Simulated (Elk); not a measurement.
# PdRh (R-3m) in Elk: reference runs, part 2 of 2

Elk 11.2.3 (patched build). Earlier steps stand in the parts before.

## (7) Equation of state, PBEsol, 15.40 Å³/atom (volume scaled by 1.04)

The input, elk.in:

```
tasks
  0

xctype
  22

rgkmax
  10.0

gmaxvr
  20.0

lmaxapw
  10

lmaxo
  10

nrmtscf
  1.5

nxlo
  2

lorbcnd
  .true.

nempty
  8

epspot
  1e-06

epsengy
  1e-05

maxscl
  120

stype
  3

swidth
  0.001837466

tforce
  .true.

sppath
  './'

avec
  2.64063642747 1.52457215235 8.60657019078
  -2.64063642747 1.52457215235 8.60657019078
  0.00000000000 -3.04914430451 8.60657019078

atoms
  2
  'Pd.in'
  1
  0.0000000000 0.0000000000 0.0000000000   0.000 0.000 0.000
  'Rh.in'
  1
  0.5000000000 0.5000000000 0.5000000000   0.000 0.000 0.000

ngridk
  11 11 11
```

The input, Pd.in:

```
 'Pd'                                       : spsymb
 'palladium'                                : spname
  -46.0000                                  : spzn
   193991.7927                              : spmass
  0.294884E-06    2.4400    40.2224    500    : rminsp, rmt, rmaxsp, nrmt
  14                                        : nstsp
   1   0   1   2.00000  T                   : nsp, lsp, ksp, occsp, spcore
   2   0   1   2.00000  T
   2   1   1   2.00000  T
   2   1   2   4.00000  T
   3   0   1   2.00000  T
   3   1   1   2.00000  T
   3   1   2   4.00000  T
   3   2   2   4.00000  T
   3   2   3   6.00000  T
   4   0   1   2.00000  F
   4   1   1   2.00000  F
   4   1   2   4.00000  F
   4   2   2   4.00000  F
   4   2   3   6.00000  F
   1                                        : apword
    0.1500   0  F                           : apwe0, apwdm, apwve
   0                                        : nlx
   6                                        : nlorb
   0   2                                    : lorbl, lorbord
    0.1500   0  F                           : lorbe0, lorbdm, lorbve
    0.1500   1  F
   1   2                                    : lorbl, lorbord
    0.1500   0  F                           : lorbe0, lorbdm, lorbve
    0.1500   1  F
   2   2                                    : lorbl, lorbord
    0.1500   0  F                           : lorbe0, lorbdm, lorbve
    0.1500   1  F
   0   2                                    : lorbl, lorbord
    0.1500   0  F                           : lorbe0, lorbdm, lorbve
   -3.1379   0  T
   1   2                                    : lorbl, lorbord
    0.1500   0  F                           : lorbe0, lorbdm, lorbve
   -1.8352   0  T
   2   2                                    : lorbl, lorbord
    0.1500   0  F                           : lorbe0, lorbdm, lorbve
   -0.1522   0  T
```

The input, Rh.in:

```
 'Rh'                                       : spsymb
 'rhodium'                                  : spname
  -45.0000                                  : spzn
   187585.2511                              : spmass
  0.298142E-06    2.4400    45.1320    600    : rminsp, rmt, rmaxsp, nrmt
  15                                        : nstsp
   1   0   1   2.00000  T                   : nsp, lsp, ksp, occsp, spcore
   2   0   1   2.00000  T
   2   1   1   2.00000  T
   2   1   2   4.00000  T
   3   0   1   2.00000  T
   3   1   1   2.00000  T
   3   1   2   4.00000  T
   3   2   2   4.00000  T
   3   2   3   6.00000  T
   4   0   1   2.00000  F
   4   1   1   2.00000  F
   4   1   2   4.00000  F
   4   2   2   4.00000  F
   4   2   3   4.00000  F
   5   0   1   1.00000  F
   1                                        : apword
    0.1500   0  F                           : apwe0, apwdm, apwve
   0                                        : nlx
   6                                        : nlorb
   0   2                                    : lorbl, lorbord
    0.1500   0  F                           : lorbe0, lorbdm, lorbve
    0.1500   1  F
   1   2                                    : lorbl, lorbord
    0.1500   0  F                           : lorbe0, lorbdm, lorbve
    0.1500   1  F
   2   2                                    : lorbl, lorbord
    0.1500   0  F                           : lorbe0, lorbdm, lorbve
    0.1500   1  F
   0   2                                    : lorbl, lorbord
    0.1500   0  F                           : lorbe0, lorbdm, lorbve
   -3.0301   0  T
   1   2                                    : lorbl, lorbord
    0.1500   0  F                           : lorbe0, lorbdm, lorbve
   -1.8089   0  T
   2   2                                    : lorbl, lorbord
    0.1500   0  F                           : lorbe0, lorbdm, lorbve
   -0.2190   0  T
```

Potentials or basis: APW+lo converged.

On the command line:

```console
$ OMP_NUM_THREADS=2 elk
```

INFO.OUT:

```text
┌─────────────────────────┐
│ Elk code version 11.2.3 │
└─────────────────────────┘

All units are atomic (Hartree, Bohr, etc.)

┌─────────────────────────────────────────────────┐
│ Ground-state run starting from atomic densities │
└─────────────────────────────────────────────────┘

Lattice vectors :
   2.640636427       1.524572152       8.606570191
  -2.640636427       1.524572152       8.606570191
   0.000000000      -3.049144305       8.606570191

Reciprocal lattice vectors :
   1.189710413      0.6868796269      0.2433484020
  -1.189710413      0.6868796269      0.2433484020
  0.1231097803E-16  -1.373759254      0.2433484020

Unit cell volume      :    207.8920866
Brillouin zone volume :    1.193168136

Muffin-tin inner radius fraction :   0.1000000000E-01

Nuclei treated as point charges

Species : 1 (Pd)
 parameters loaded from : Pd.in
 name : palladium
[... 242 lines left out ...]
 Coulomb                     :     -19801.230732675
 Coulomb potential           :     -15751.520857746
 nuclear-nuclear             :     -1271.7826693440
 electron-nuclear            :     -21343.613643917
 Madelung                    :     -11925.470303802
 xc potential                :     -365.63414215598
 exchange                    :     -272.72472187682
 correlation                 :     -5.4897452456155
 electron entropic           :    -0.12646682656849E-02
 total energy                :     -9827.5173665438
[... 9 lines left out ...]
Charges :
 core                        :    56.00000000
 valence                     :    35.00000000
 interstitial                :    2.871289253
 muffin-tins (core leakage)
  species : 1 (Pd)
   atom 1                    :    44.65013191     ( -0.2316686178E-05)
  species : 2 (Rh)
   atom 1                    :    43.47857884     ( -0.1080856105E-05)
 total in muffin-tins        :    88.12871075
 total calculated charge     :    91.00001445
 total charge                :    91.00000000
 error                       :   0.1445025913E-04

┌──────────────────────────────┐
│ Self-consistent loop stopped │
└──────────────────────────────┘

Wrote STATE.OUT

Warning : forces can be off the total's slope at a low rgkmax or by a GGA

Forces :
 species :    1 (Pd)
  atom :    1
   Hellmann-Feynman          :    -0.00000000    0.00000000    0.00000000
   IBS                       :     0.00000000   -0.00000000   -0.00000000
   total force               :     0.00000000   -0.00000000   -0.00000000
   total magnitude           :     0.00000000
 species :    2 (Rh)
  atom :    1
   Hellmann-Feynman          :     0.00000000    0.00000000   -0.00000000
   IBS                       :     0.00000000    0.00000000    0.00000000
   total force               :     0.00000000    0.00000000    0.00000000
   total magnitude           :     0.00000000
```

What came out:

* Free energy: -267420.3709 eV
* Band gap on the k mesh: none (metal or under the smearing width)
* Density of states at the Fermi level: 4.31 states/eV per cell

Caveat: forces at this basis size can be off by some per cent.

## (8) Equation of state, PBEsol, 15.70 Å³/atom (volume scaled by 1.06)

Changes to elk.in since step 7:

```diff
@@ -52,5 +52,5 @@
 avec
-  2.64063642747 1.52457215235 8.60657019078
-  -2.64063642747 1.52457215235 8.60657019078
-  0.00000000000 -3.04914430451 8.60657019078
+  2.65745622114 1.53428306467 8.66139058706
+  -2.65745622114 1.53428306467 8.66139058706
+  0.00000000000 -3.06856612954 8.66139058706
```

Pd.in is that of step 7.

Rh.in is that of step 7.

On the command line:

```console
$ OMP_NUM_THREADS=2 elk
```

Results (log left out):

| Property | Result |
| --- | --- |
| Free energy | -267420.2991 eV |
| Band gap on the k mesh | none (metal or under the smearing width) |
| Density of states at the Fermi level | 4.39 states/eV per cell |

Caveat: forces at this basis size can be off by some per cent.

## (9) Equation of state, PBEsol

Potentials or basis: APW+lo converged.

This step only gathers the single runs of the series.

What came out:

```
Equilibrium volume                        : 14.02 Å³/atom
Bulk modulus at fixed shape and positions : 249 GPa
Pressure derivative of the bulk modulus   : 5.5
```

Energy against volume, from the lowest point:
```
volume (Å³/atom)  energy (meV/atom)
          13.922               0.00
          14.218               1.66
          14.515              12.16
          14.811              30.37
          15.107              55.39
          15.403              86.27
          15.699             122.14
```

Caveat: the cell was scaled at fixed shape and fractional positions, which overstates the stiffness of a crystal with free parameters, most of all of layers and chains.

## (10) Single point, PBEsol (atoms moved at random, drawn with an rms of 0.05 Å)

The input, elk.in:

```
tasks
  0

xctype
  22

rgkmax
  8.0

gmaxvr
  14.0

lmaxapw
  10

lmaxo
  10

nrmtscf
  1.5

nempty
  8

epspot
  1e-06

epsengy
  1e-05

maxscl
  120

stype
  3

swidth
  0.001837466

tforce
  .true.

sppath
  './'

avec
  2.60633856576 1.50477027259 8.49478389901
  -2.60633856576 1.50477027259 8.49478389901
  0.00000000000 -3.00954054518 8.49478389901

atoms
  2
  'Pd.in'
  1
  0.0068370000 -0.0015940000 -0.0100570000   0.000 0.000 0.000
  'Rh.in'
  1
  0.5187270000 0.4880090000 0.4952260000   0.000 0.000 0.000

ngridk
  11 11 11
```

Changes to Pd.in since step 8:

```diff
@@ -4,3 +4,3 @@
    193991.7927                              : spmass
-  0.294884E-06    2.4400    40.2224    500    : rminsp, rmt, rmaxsp, nrmt
+  0.294884E-06    2.4000    40.2224    500    : rminsp, rmt, rmaxsp, nrmt
   14                                        : nstsp
```

Changes to Rh.in since step 8:

```diff
@@ -4,3 +4,3 @@
    187585.2511                              : spmass
-  0.298142E-06    2.4400    45.1320    600    : rminsp, rmt, rmaxsp, nrmt
+  0.298142E-06    2.4000    45.1320    600    : rminsp, rmt, rmaxsp, nrmt
   15                                        : nstsp
```

Potentials or basis: APW+lo.

On the command line:

```console
$ OMP_NUM_THREADS=2 elk
```

Results (log left out):

| Item | Value |
| --- | --- |
| Free energy | -267420.2970 eV |
| Largest force | 0.302 eV/Å |
| Band gap on the k mesh | none (metal or under the smearing width) |
| Density of states at the Fermi level | 4.14 states/eV per cell |

Forces in eV/Å, atoms in the order of the input:
```
Pd   0.091 -0.022  0.287
Rh  -0.091  0.022 -0.287
```

Levels at points of the mesh, in eV from the Fermi level:
| k point | band 14 | band 15 | band 16 | band 17 | band 18 | band 19 | band 20 | band 21 |
| --- | --- | --- | --- | --- | --- | --- | --- | --- |
| (0.00, 0.00, 0.00) | -2.82 | -2.82 | -1.17 | -1.16 | 0.26 | 0.27 | 0.76 | 7.50 |

Caveat: forces at this basis size can be off by some per cent.

## (11) Overview

| task | potentials or basis | cell | tasks | muffin-tin radii | gmaxvr | nxlo | lorbcnd | rgkmax | gap on the mesh (eV) |
| --- | --- | --- | --- | --- | --- | --- | --- | --- | --- |
| single point | APW+lo converged | as given | [0, 33, 43, 53] | Pd 2.44, Rh 2.44 bohr | 20 | 2 | yes | 10 | none |
| equation of state | APW+lo converged | as given | - | Pd 2.44, Rh 2.44 bohr | 20 | 2 | yes | 10 | - |
| single point | APW+lo | atoms moved at random, drawn with an rms of 0.05 Å | [0] | Pd 2.4, Rh 2.4 bohr | 14 | - | - | 8 | none |

Alike in all rows: level PBEsol; no spin polarisation; k mesh 11 × 11 × 11; smearing fermi-dirac 0.05 eV.

Caveats: forces at this basis size can be off by some per cent (some runs); the cell was scaled at fixed shape and fractional positions, which overstates the stiffness of a crystal with free parameters, most of all of layers and chains (some runs).

Compare energies only between runs with the same functional and basis.
